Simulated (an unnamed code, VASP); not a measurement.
# Two plane-wave programs on AgBr

File INCAR:

```
SYSTEM = AgBr
ALGO = Normal
EDIFF = 1E-6
ENCUT = 520
GGA = PE
ISIF = 2
ISMEAR = -5
LASPH = .True.
LCHARG = .False.
LREAL = .False.
LWAVE = .False.
NBANDS = 16
NELM = 60
PREC = Accurate
SIGMA = 0.1
```

KPOINTS

```
k-points
0
Gamma
  4 4 4
  0 0 0
```

The input POSCAR:

```
AgBr
1.0
    0.0000000000      3.1198963400      3.1198963400
    3.1198963400      0.0000000000      3.1198963400
    3.1198963400      3.1198963400      0.0000000000
Ag Br
1 1
Direct
    0.0000000000      0.0000000000      0.0000000000
    0.7500000000      0.7500000000      0.7500000000
```

Input for the unnamed code:

```yaml
crystal:
  lattice:
    - [0.0, 3.11989634, 3.11989634]
    - [3.11989634, 0.0, 3.11989634]
    - [3.11989634, 3.11989634, 0.0]
  atoms:
    - { symbol: Ag, position: [0.0, 0.0, 0.0] }
    - { symbol: Br, position: [0.75, 0.75, 0.75] }
basis:
  ecutwfc: 420
kpoints:
  mp_grid: { grid: [4, 4, 4] }
hamiltonian:
  xc: pbe
scf:
  occupations: { method: tetrahedron_uncorrected }
output:
  forces: true
  stress: true
  eigenvalues: true
```

Alike in both runs: task single point; functional PBE; k mesh 4 × 4 × 4; no spin polarisation.

|  | VASP | unnamed code |
| --- | --- | --- |
| version | VASP 6.6.1 | unnamed code |
| potentials or method | VASP PAW PBE potentials, release 64 (Ag, Br) | scalar-relativistic, plane waves, PAW |
| plane-wave cutoff (eV) | 520 | 420 |
| occupations | tetrahedron | tetrahedron-uncorrected |
| valence electrons in the cell | 18 | 26 |

|  | VASP | unnamed code | unnamed code less VASP |
| --- | --- | --- | --- |
| gap on the k mesh at the Fermi level (eV) | 1.09 | 1.09 | 0.000 |
| least direct gap on the mesh (eV) | 1.09 | 1.09 | 0.000 |
| pressure (GPa) | 1.1 | 1.1 | +0.03 |

The two sets of potentials don't hold the same shells in valence. The unnamed code warned: «band_table_not_solved_further».

Caveats: the k mesh is coarse (spacing up to 0.44 Å⁻¹), so the values aren't converged. Expect the measured gap to be larger: semilocal functionals such as PBE lack the derivative discontinuity.

How long it took:

|  | unnamed code | VASP |
| --- | --- | --- |
| wall time | 1.5 s | not given |
| run on | 1 thread | 1 core |
| processor | not recorded | AMD EPYC 9R45 (Zen 5) |
| launch command | `dft run input.yaml --threads 1 --pin off --max-ram 1331MiB --backend cpu --events-out ev --progress --plain --runs-dir out` | `mpirun -np 1 vasp_std > vasp.out` |

Each time is that of a single run on a shared host, so it is rough. A time includes anything else that the run computed. The unnamed code was a development build.
